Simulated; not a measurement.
**LiScW2O8 — O-17 NMR of the central transition**

Cell: a Materials Project structure (computed, not necessarily an observed phase).

Space group C2/c (No. 15); a = 9.6661, b = 11.6083, c = 5.0747 Å, β = 91.30°.

| site | Wyckoff | site symmetry | x | y | z |
| --- | --- | --- | --- | --- | --- |
| Li | 4e | 2 | 0.5000 | 0.8329 | 0.2500 |
| Sc | 4e | 2 | 0.5000 | 0.3318 | 0.2500 |
| W | 8f | 1 | 0.2532 | 0.0862 | 0.2473 |
| O9 | 8f | 1 | 0.3784 | 0.3172 | 0.9033 |
| O13 | 8f | 1 | 0.8593 | 0.9432 | 0.4351 |
| O17 | 8f | 1 | 0.3770 | 0.1899 | 0.3868 |
| O21 | 8f | 1 | 0.6472 | 0.9487 | 0.0646 |

One atom of each set is listed; the run and its k-mesh use a cell of 24 atoms with edges of 7.55, 7.55, 5.07 Å.

All values are calculated (DFT, PBEsol, plane waves and PAW, scalar-relativistic, 420 eV cutoff, Γ-centred 3×3×5 k-points, Fermi–Dirac smearing 0.02 eV), not measured.

O-17 has I = 5/2 and Q = -25.58 mb (Pyykkö 2018); at 16.4 T its Larmor frequency is ν₀ = 94.7 MHz. Only the quadrupole interaction is simulated: positions count from each site's isotropic chemical shift, and J coupling is left out, as are shift anisotropy and dipolar coupling, which fast spinning averages.

**Question.** Give C_Q, η, the quadrupolar product P_Q = |C_Q|(1 + η²/3)^½, the second-order isotropic shift and the breadth of the pattern (fast magic-angle spinning) for each O site.

**Answer.** 

```
site                                              first shell  C_Q (MHz)     η  P_Q (MHz)  δ_QIS (ppm)  breadth (kHz)
  O9            1 W at 1.85 Å, 1 Sc at 2.10 Å, 1 Li at 2.25 Å      0.972  0.75       1.06       -0.751          0.162
 O13  2 W at 1.99–2.18 Å, 1 Sc at 2.11 Å; also 1 Sc at 3.33 Å       2.14  0.50       2.23        -3.32          0.731
 O17            1 W at 1.83 Å, 1 Sc at 2.16 Å, 1 Li at 2.19 Å      0.783  0.82      0.866       -0.502          0.108
 O21  2 W at 1.91–2.08 Å, 1 Li at 2.19 Å; also 1 Li at 3.30 Å       1.54  0.60       1.63        -1.77          0.388
```

δ_QIS = −(ν_Q²/30ν₀²)[I(I+1) − 3/4](1 + η²/3) × 10⁶ ppm with ν_Q = 3|C_Q|/[2I(2I−1)]; it falls as 1/B₀² in ppm, and the breadth as 1/B₀ in kHz.

At this cell the PBEsol pressure is -11 GPa, so with PBEsol the cell would shrink if it were relaxed. The largest force is 1.3 eV/Å, so the atoms aren't at the calculated equilibrium and relaxing them would move these values. Without spin–orbit coupling the gradients at and beside W can be off by some per cent, at some sites by more.

Hardware: 1 thread of Arm Neoverse V1 (aarch64; 8 cores open to the job, memory cap 2.5 GiB, no GPU), a shared host with a load of 0.6 a core. Wall time 66 s, CPU time 66 s, peak memory 0.85 GiB.
